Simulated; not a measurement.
**Could Ti2AlC exist in this structure?**

Plane-wave DFT with scalar-relativistic PAW potentials. The crystal relaxes under PBE to P6_3/mmc with a = 3.066 Å, c = 13.744 Å, 13.99 Å³/atom. No spin polarisation.

```
CELL_PARAMETERS angstrom
3.06633 0.00000 0.00000
-1.53317 2.65552 0.00000
0.00000 0.00000 13.74398
ATOMIC_POSITIONS crystal
Ti 0.33333 0.66667 0.08325
Ti 0.66667 0.33333 0.58325
Ti 0.66667 0.33333 0.91675
Ti 0.33333 0.66667 0.41675
Al 0.33333 0.66667 0.75000
Al 0.66667 0.33333 0.25000
C 0.00000 0.00000 0.00000
C 0.00000 0.00000 0.50000
```

Q: Test it against the elements, against displacements at the zone centre and against strain.

A:
- Energy over the elements: -0.714 eV/atom (PBE, standard states in the same functional, gases uncorrected)
- Optical modes at Γ: all 21 real, 97 to 659 cm⁻¹ (PBEsol, no gap at this level, so no LO-TO term)
- Least eigenvalue of the elastic tensor: 115 GPa (PBEsol, smearing 0.15 eV on a cell relaxed with it; where the run has no gap this value hangs on mesh and smearing)

It passes all three tests. So it is a local minimum against everything tried and bound against the elements. Modes at other wave vectors, other structures and decomposition into other compounds weren't tested here. The modes and the tensor belong to cells relaxed at their own level (13.62 Å³/atom for the tensor), not to the cell shown.

Cost: 9 timed runs behind this needed 0.39 s to 3.5 min of wall time each (median 5 s), on 1 to 4 threads of AMD EPYC 9R45 (Zen 5) or Arm Neoverse V1 (where recorded). Among them: PBE cell relaxation, 46 s on 2 threads; PBEsol elastic-constant run, 3.5 min on 2 threads. The times give a sense of scale, and aren't a controlled comparison. Some hosts were shared, and the program was a development build.
